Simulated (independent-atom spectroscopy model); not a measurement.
**X-ray fluorescence of NaGdS₂**

Material: NaGdS₂, density 4.382 g/cm³ (from a cell in the Crystallography Open Database). Calculated with the Sherman equation for a thick sample under monochromatic light: primary fluorescence only, ideal detector. Only a fixed set of main lines is modelled (Kα, Kβ; from Sc Lℓ, Lη, Lα, Lβ1-4,6,15, Lγ1-3; from Gd Mα and Mβ, which are rough), and Siegbahn partners within 80 eV are merged at their weighted mean. Lines under 1 keV or 0.3 % are left out.

Input settings:

```yaml
task: "xrf"
elements: ["Na", "Gd", "S"]
counts: [1, 1, 2]
density: 4.382   # g/cm^3
photon_energy: 40.0   # keV
incidence_angle: 45   # deg
take_off_angle: 45   # deg
```

Conditions: 40 keV photons, incidence 45°, take-off 45° from the surface.

```tsv
energy (keV)	assignment	relative intensity	depth (μm)
1.185	Gd Mα1,2	0.60	0.81
2.307	S Kα1,2	0.87	0.94
5.362	Gd Lℓ	3.0	5.6
6.050	Gd Lη	1.8	7.7
6.054	Gd Lα1,2	100.0	7.7
6.687	Gd Lβ4	32.1	9.9
6.713	Gd Lβ1	87.6	10
6.832	Gd Lβ3	48.3	10
6.867	Gd Lβ6	1.3	11
7.102	Gd Lβ2,15	25.5	12
7.790	Gd Lγ1	10.4	6.7
8.098	Gd Lγ2,3	10.8	5.7
```

The depth is the 1/e sampling depth of each line in this geometry.

Question: How do the shares of the listed intensity compare with the atomic fractions?

Answer: Gd: 99.7 % of the intensity, 25.0 % of the atoms; S: 0.3 % of the intensity, 50.0 % of the atoms. Excitation, fluorescence yield and absorption in the matrix differ from line to line. No peak is listed for Na (not excited, outside the range or under the cut).
